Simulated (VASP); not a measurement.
# HfH2 (I4/mmm) in VASP: notebook

The runs below take HfH2 through single point, with PBEsol.

All numbers are computed with VASP 6.6.1; they aren't measurements. Logs are shortened: lines on timing, memory, paths and dates and some standing lists are left out, and cuts for length are marked.

### 1 Starting point

Symmetry: I4/mmm, No. 139, tetragonal system. Conventional cell: a = 3.478 Å, b = 3.478 Å, c = 4.361 Å, α = 90.00°, β = 90.00°, γ = 90.00°. Hf (site symmetry 4/mmm) is surrounded by 8 H at 2.05 Å. H (site symmetry -4m2) has 4 Hf at 2.05 Å and 2 H at 2.18 Å as nearest neighbours.

### 2 Single point, PBEsol

The input, INCAR:

```
PREC = Accurate
ENCUT = 460
EDIFF = 1E-6
ISMEAR = 0
SIGMA = 0.15
LREAL = False
LASPH = True
NELM = 100
ALGO = Normal
ISIF = 2
LWAVE = False
LCHARG = False
GGA = PS
NBANDS = 13
ADDGRID = False
```

The input, KPOINTS:

```
Automatic mesh
0
Gamma
  14 14 14
```

The input, POSCAR:

```
HfH2
1.0
   -1.7390000000      1.7390000000      2.1805000000
    1.7390000000     -1.7390000000      2.1805000000
    1.7390000000      1.7390000000     -2.1805000000
Hf H
1 2
Direct
    0.0000000000      0.0000000000      0.0000000000
    0.2500000000      0.7500000000      0.5000000000
    0.7500000000      0.2500000000      0.5000000000
```

Potentials or basis: VASP PAW PBE potentials, release 64 (Hf_pv, H_s).

The run is started by

```console
$ cat potpaw_PBE.64/Hf_pv/POTCAR potpaw_PBE.64/H_s/POTCAR > POTCAR
$ mpirun -np 1 vasp_std > vasp.out
```

OUTCAR:

```text
PREC = Accurate
   ENCUT = 460
   EDIFF = 1E-6
   ISMEAR = 0
   LREAL = False
   LASPH = True
   NELM = 100
   ISIF = 2
   GGA = PS

 Found    244 irreducible k-points:

 Following reciprocal coordinates:
            Coordinates               Weight
  0.000000  0.000000  0.000000      1.000000
  0.071429  0.000000 -0.000000      8.000000
  0.142857  0.000000 -0.000000      8.000000
  0.214286  0.000000 -0.000000      8.000000
  0.285714  0.000000  0.000000      8.000000
  0.357143  0.000000 -0.000000      8.000000
   k-points           NKPTS =    244   k-points in BZ     NKDIM =    244   number of bands    NBANDS=     13
   number of dos      NEDOS =    301   number of ions     NIONS =      3
   total plane-waves  NPLWV =  13824
   dimension x,y,z NGX =    24 NGY =   24 NGZ =   24
   dimension x,y,z NGXF=    48 NGYF=   48 NGZF=   48
   ions per type =               1   2
   NGX,Y,Z   is equivalent  to a cutoff of  12.14, 12.14, 12.14 a.u.
   NGXF,Y,Z  is equivalent  to a cutoff of  24.28, 24.28, 24.28 a.u.
 SYSTEM =  unknown system
   PREC   = accura    normal or accurate (medium, high low for compatibility)
   ISTART =      0    job   : 0-new  1-cont  2-samecut
   ICHARG =      2    charge: 1-file 2-atom 10-const
   ISPIN  =      1    spin polarized calculation?
   LNONCOLLINEAR =      F non collinear calculations
   LSORBIT =      F    spin-orbit coupling
   LASPH  =      T    aspherical Exc in radial PAW
   ENCUT  =  460.0 eV  33.81 Ry    5.81 a.u.   5.75  5.75  5.75*2*pi/ulx,y,z
   NELM   =    100;   NELMIN=  2; NELMDL= -5     # of ELM steps
   EDIFF  = 0.1E-05   stopping-criterion for ELM
   LREAL  =      F    real-space projection
   EDIFFG = 0.1E-04   stopping-criterion for IOM
   NSW    =      0    number of steps for IOM
   IBRION =     -1    ionic relax: 0-MD 1-quasi-New 2-CG
   NFREE  =      0    steps in history (QN), initial steepest desc. (CG)
   ISIF   =      2    stress and relaxation
   ISYM   =      2    0-nonsym 1-usesym 2-fastsym
   POTIM  = 0.5000    time-step for ionic-motion
   TEBEG  =    0.0;   TEEND  =   0.0 temperature during run
   PSTRESS=    0.0 pullay stress
   NELECT =      12.0000    total number of electrons
   NUPDOWN=      -1.0000    fix difference up-down
   EMIN   =  10.00;   EMAX   =-10.00  energy-range for DOS
   EFERMI =   0.00;   METHOD = LEGACY
   ISMEAR =     0;   SIGMA  =   0.15  broadening in eV -4-tet -1-fermi 0-gaus
   EFERMI_NEDOS =   21; number of points for ismear=-14 and -15
   IALGO  =     38    algorithm
   IMIX   =      4    mixing-type and parameters
     AMIX     =   0.40;   BMIX     =  1.00
     AMIX_MAG =   1.60;   BMIX_MAG =  1.00
  volume/ion in A,a.u.               =       8.79        59.33
  Fermi-wavevector in a.u.,A,eV,Ry     =   1.259109  2.379372 21.570088  1.585357
  Thomas-Fermi vector in A             =   2.392686
   LORBIT       =      0    0 simple, 1 ext, 2 COOP (PROOUT), +10 PAW based schemes
   GGA     = PS    functional components
   LHFCALC =     F    Hartree Fock is set to
   AEXX    =    0.0000 exact exchange contribution
   IVDW    =     0    specifies the selected vdW correction
   LEPSILON=     F    determine dielectric tensor
   LRPA    =     F    only Hartree local field effects (RPA)
 non-spin polarized calculation
 Gauss-broadening in eV      SIGMA  =   0.15
  energy-cutoff  :      460.00
  volume of cell :       26.38
 maximum number of plane-waves:       603
   NGX = 11   NGY = 11   NGZ = 11

 number of electron      11.9999999 magnetization

 Free energy of the ion-electron system (eV)
  ---------------------------------------------------
  ext. energy  EPLUGINS =         0.00000000
  ---------------------------------------------------
  free energy    TOTEN  =       -18.84246287 eV

  energy without entropy =      -18.83643024  energy(sigma->0) =      -18.83944656

 E-fermi :   5.2376     XC(G=0): -11.5317

 val. band max:        5.2257477343   @ k =   0.0714   0.0714  -0.0000
 cond. band min:       5.2797493408   @ k =  -0.0714   0.4286   0.0714
 fundamental gap:      0.0540016065
 Fermi energy:         5.2376185699

 k-point     1 :       0.0000    0.0000    0.0000
  band No.  band energies     occupation
      1     -25.7039      2.00000
      2     -25.7039      2.00000
      3     -25.6472      2.00000
      4      -6.0359      2.00000
      5       3.9795      2.00000
      6       4.7462      2.00000
      7       4.7462      2.00000
      8       5.5310      0.00567
      9       7.0745      0.00000
     10       8.4114      0.00000
     11      16.6098      0.00000
     12      17.0545      0.00000
     13      17.0545      0.00000

 k-point     2 :       0.0714    0.0000   -0.0000
  band No.  band energies     occupation
      1     -25.7252      2.00000
      2     -25.7096      2.00000
      3     -25.6573      2.00000
      4      -5.8947      2.00000
      5       3.0061      2.00000
      6       4.8105      1.99994
      7       5.2000      1.27737
      8       6.2875      0.00000
      9       7.0313      0.00000
     10       8.3102      0.00000
     11      15.6520      0.00000
     12      17.3562      0.00000
     13      17.6608      0.00000
[... 33 lines left out ...]
 k-point     5 :       0.2857    0.0000    0.0000
  band No.  band energies     occupation
      1     -26.0396      2.00000
      2     -25.7744      2.00000
      3     -25.6875      2.00000
      4      -4.1963      2.00000
      5       0.2870      2.00000
      6       4.8141      1.99993
      7       5.9179      0.00000
      8       7.8830      0.00000
      9       7.9361      0.00000
     10      10.2257      0.00000
     11      13.6724      0.00000
     12      15.3447      0.00000
     13      17.6888      0.00000

 k-point     6 :       0.3571    0.0000   -0.0000
  band No.  band energies     occupation
      1     -26.1505      2.00000
      2     -25.7973      2.00000
      3     -25.6943      2.00000
      4      -3.5961      2.00000
      5      -0.0150      2.00000
      6       4.6139      2.00000
      7       5.8927      0.00000
      8       8.3591      0.00000
      9       8.7649      0.00000
     10      10.1840      0.00000
     11      13.0554      0.00000
     12      15.2702      0.00000
     13      17.6850      0.00000

 [... further k-points ...]

------------------------ aborting loop because EDIFF is reached ----------------------------------------

  FORCE on cell =-STRESS in cart. coord.  units (eV):
  Direction    XX          YY          ZZ          XY          YZ          ZX
  --------------------------------------------------------------------------------------
  -------------------------------------------------------------------------------------
  Total       -0.8592909     -0.8592909     -1.0467832      0.0000000      0.0000000      0.0000000
  in kB      -52.1958015    -52.1958015    -63.5846208      0.0000000      0.0000000      0.0000000
  external PRESSURE =     -55.9920746 kB  Pullay stress =       0.0000000 kB

 VOLUME and BASIS-vectors are now :
 -----------------------------------------------------------------------------
  energy-cutoff  :      460.00
  volume of cell :       26.38
      direct lattice vectors                 reciprocal lattice vectors
    -1.739000000  1.739000000  2.180500000     0.000000000  0.287521564  0.229305205
     1.739000000 -1.739000000  2.180500000     0.287521564  0.000000000  0.229305205
     1.739000000  1.739000000 -2.180500000     0.287521564  0.287521564  0.000000000

 POSITION                                       TOTAL-FORCE (eV/Angst)
 -----------------------------------------------------------------------------------
      0.00000      0.00000      0.00000        -0.000000      0.000000      0.000000
      1.73900     -0.00000      1.09025        -0.000000     -0.000000      0.000000
     -0.00000      1.73900      1.09025         0.000000     -0.000000     -0.000000
 -----------------------------------------------------------------------------------
    total drift:                                0.000000      0.000000      0.000000

  FREE ENERGIE OF THE ION-ELECTRON SYSTEM (eV)
  ---------------------------------------------------
  free  energy   TOTEN  =       -18.8424628718 eV

  energy  without entropy=      -18.8364302449  energy(sigma->0) =      -18.83944656
```

OSZICAR:

```text
N       E                     dE             d eps       ncg     rms          rms(c)
DAV:   1     0.127879159609E+02    0.12788E+02   -0.59796E+03  6392   0.779E+02
DAV:   2    -0.192518519287E+02   -0.32040E+02   -0.30858E+02  7996   0.169E+02
DAV:   3    -0.199840326093E+02   -0.73218E+00   -0.72976E+00  7757   0.181E+01
DAV:   4    -0.199870572251E+02   -0.30246E-02   -0.30244E-02  7223   0.146E+00
DAV:   5    -0.199870769114E+02   -0.19686E-04   -0.19686E-04  7808   0.100E-01    0.470E+01
DAV:   6    -0.190552647225E+02    0.93181E+00   -0.61504E-01  6774   0.610E+00    0.298E+01
DAV:   7    -0.188830671988E+02    0.17220E+00   -0.82344E-01  7199   0.685E+00    0.513E+00
DAV:   8    -0.188448079333E+02    0.38259E-01   -0.15160E-01  6579   0.309E+00    0.222E+00
DAV:   9    -0.188425041543E+02    0.23038E-02   -0.79594E-03  7344   0.759E-01    0.490E-01
DAV:  10    -0.188424618603E+02    0.42294E-04   -0.83395E-04  7829   0.210E-01    0.205E-01
DAV:  11    -0.188424633772E+02   -0.15169E-05   -0.14144E-05  7539   0.326E-02    0.750E-02
DAV:  12    -0.188424628718E+02    0.50539E-06   -0.89078E-07  5007   0.740E-03
   1 F= -.18842463E+02 E0= -.18839447E+02  d E =-.603263E-02
```

stdout:

```text
POSCAR found type information on POSCAR HfH
 POSCAR found :  2 types and       3 ions
 scaLAPACK will be used
 -----------------------------------------------------------------------------
|                                                                             |
|                                                                             |
|     You enforced a specific xc type in the INCAR file but a different       |
|     I HOPE YOU KNOW WHAT YOU ARE DOING!                                     |
|                                                                             |
 -----------------------------------------------------------------------------

 LDA part: xc-table for (Slater+PW92), standard interpolation
 POSCAR, INCAR and KPOINTS ok, starting setup
 FFT: planning ... GRIDC
 FFT: planning ... GRID_SOFT
 FFT: planning ... GRID
 WAVECAR not read
 entering main loop
```

Wall time 19 s (1 thread of Intel Xeon 6975P-C (Granite Rapids), shared host); peak memory 0.19 GiB.

These settings aren't checked as converged: the numbers below hold their error.

What came out:

```yaml
Free_energy: -18.8425 eV
Pressure: -5.6 GPa
Band_gap_on_the_k_mesh: none (metal or under the smearing width)
```

Caveat: the PAW data sets were made with another functional, which shifts forces and pressure a little.

### 3 Single point, PBEsol

INCAR, as its differences from that of step 2:

```diff
@@ -3,3 +3,3 @@
 EDIFF = 1E-6
-ISMEAR = 0
+ISMEAR = -1
 SIGMA = 0.15
```

KPOINTS is that of step 2.

POSCAR is that of step 2.

Potentials or basis: VASP PAW PBE potentials, release 64 (Hf_pv, H_s).

The run is started by

```console
$ cat potpaw_PBE.64/Hf_pv/POTCAR potpaw_PBE.64/H_s/POTCAR > POTCAR
$ mpirun -np 1 vasp_std > vasp.out
```

OUTCAR:

```text
PREC = Accurate
   ENCUT = 460
   EDIFF = 1E-6
   ISMEAR = -1
   LREAL = False
   LASPH = True
   NELM = 100
   ISIF = 2
   GGA = PS

 Found    244 irreducible k-points:

 Following reciprocal coordinates:
            Coordinates               Weight
  0.000000  0.000000  0.000000      1.000000
  0.071429  0.000000 -0.000000      8.000000
  0.142857  0.000000 -0.000000      8.000000
  0.214286  0.000000 -0.000000      8.000000
  0.285714  0.000000  0.000000      8.000000
  0.357143  0.000000 -0.000000      8.000000
   k-points           NKPTS =    244   k-points in BZ     NKDIM =    244   number of bands    NBANDS=     13
   number of dos      NEDOS =    301   number of ions     NIONS =      3
   total plane-waves  NPLWV =  13824
   dimension x,y,z NGX =    24 NGY =   24 NGZ =   24
   dimension x,y,z NGXF=    48 NGYF=   48 NGZF=   48
   ions per type =               1   2
   NGX,Y,Z   is equivalent  to a cutoff of  12.14, 12.14, 12.14 a.u.
   NGXF,Y,Z  is equivalent  to a cutoff of  24.28, 24.28, 24.28 a.u.
 SYSTEM =  unknown system
   PREC   = accura    normal or accurate (medium, high low for compatibility)
   ISTART =      0    job   : 0-new  1-cont  2-samecut
   ICHARG =      2    charge: 1-file 2-atom 10-const
   ISPIN  =      1    spin polarized calculation?
   LNONCOLLINEAR =      F non collinear calculations
   LSORBIT =      F    spin-orbit coupling
[... 72 lines left out ...]
     13      17.0549      0.00000
[... 66 lines left out ...]
  band No.  band energies     occupation
      1     -26.1494      2.00000
      2     -25.7951      2.00000
      3     -25.6941      2.00000
      4      -3.5959      2.00000
      5      -0.0148      2.00000
      6       4.6137      1.96781
      7       5.8928      0.02392
      8       8.3589      0.00000
      9       8.7652      0.00000
     10      10.1842      0.00000
     11      13.0554      0.00000
     12      15.2707      0.00000
     13      17.6869      0.00000

 [... further k-points ...]

------------------------ aborting loop because EDIFF is reached ----------------------------------------

  FORCE on cell =-STRESS in cart. coord.  units (eV):
  Direction    XX          YY          ZZ          XY          YZ          ZX
  --------------------------------------------------------------------------------------
  -------------------------------------------------------------------------------------
  Total       -0.8852515     -0.8852515     -0.9144605      0.0000000     -0.0000000     -0.0000000
  in kB      -53.7727182    -53.7727182    -55.5469575      0.0000000     -0.0000000     -0.0000000
  external PRESSURE =     -54.3641313 kB  Pullay stress =       0.0000000 kB

 VOLUME and BASIS-vectors are now :
 -----------------------------------------------------------------------------
  energy-cutoff  :      460.00
  volume of cell :       26.38
      direct lattice vectors                 reciprocal lattice vectors
    -1.739000000  1.739000000  2.180500000     0.000000000  0.287521564  0.229305205
     1.739000000 -1.739000000  2.180500000     0.287521564  0.000000000  0.229305205
     1.739000000  1.739000000 -2.180500000     0.287521564  0.287521564  0.000000000

 POSITION                                       TOTAL-FORCE (eV/Angst)
 -----------------------------------------------------------------------------------
      0.00000      0.00000      0.00000        -0.000000     -0.000000      0.000000
      1.73900     -0.00000      1.09025        -0.000000      0.000000     -0.000000
     -0.00000      1.73900      1.09025         0.000000      0.000000     -0.000000
 -----------------------------------------------------------------------------------
    total drift:                                0.000000      0.000000      0.000000

  FREE ENERGIE OF THE ION-ELECTRON SYSTEM (eV)
  ---------------------------------------------------
  free  energy   TOTEN  =       -18.8623346153 eV

  energy  without entropy=      -18.8120406586  energy(sigma->0) =      -18.83718764
```

OSZICAR:

```text
N       E                     dE             d eps       ncg     rms          rms(c)
DAV:   1     0.127704038520E+02    0.12770E+02   -0.59796E+03  6392   0.779E+02
DAV:   2    -0.192721182661E+02   -0.32043E+02   -0.30859E+02  7996   0.169E+02
DAV:   3    -0.200043866164E+02   -0.73227E+00   -0.72952E+00  7757   0.181E+01
DAV:   4    -0.200074189094E+02   -0.30323E-02   -0.30320E-02  7223   0.146E+00
DAV:   5    -0.200074386820E+02   -0.19773E-04   -0.19773E-04  7808   0.100E-01    0.470E+01
DAV:   6    -0.190748095445E+02    0.93263E+00   -0.61569E-01  6774   0.611E+00    0.298E+01
DAV:   7    -0.189029850713E+02    0.17182E+00   -0.82198E-01  7199   0.684E+00    0.512E+00
DAV:   8    -0.188646685993E+02    0.38316E-01   -0.15156E-01  6579   0.309E+00    0.221E+00
DAV:   9    -0.188623746443E+02    0.22940E-02   -0.79540E-03  7329   0.759E-01    0.485E-01
DAV:  10    -0.188623339119E+02    0.40732E-04   -0.83317E-04  7834   0.210E-01    0.209E-01
DAV:  11    -0.188623351287E+02   -0.12167E-05   -0.14195E-05  7516   0.327E-02    0.752E-02
DAV:  12    -0.188623346153E+02    0.51333E-06   -0.96765E-07  5099   0.768E-03
   1 F= -.18862335E+02 E0= -.18837188E+02  d E =-.502940E-01
```

It took 19 s on 1 thread of Intel Xeon 6975P-C (Granite Rapids), shared host; peak memory 0.19 GiB.

The run converged, but some of its settings lie outside the range that counts as converged, so its numbers aren't taken as properties of the crystal.

What came out:

```
Free energy            : -18.8623 eV
Pressure               : -5.4 GPa
Band gap on the k mesh : none (metal or under the smearing width)
```

Caveat: the PAW data sets were made with another functional, which shifts forces and pressure a little.

### 4 For comparison

An earlier run on the cell as given: functional PBE; potentials or basis VASP PAW PBE potentials, release 64 (Hf_pv, H); cutoff 520 eV; k mesh 11 × 11 × 11; occupations fermi-dirac, width 0.05 eV; no spin polarisation.

* Pressure: -1.3 GPa
* Band gap on the k mesh: none (metal or under the smearing width)
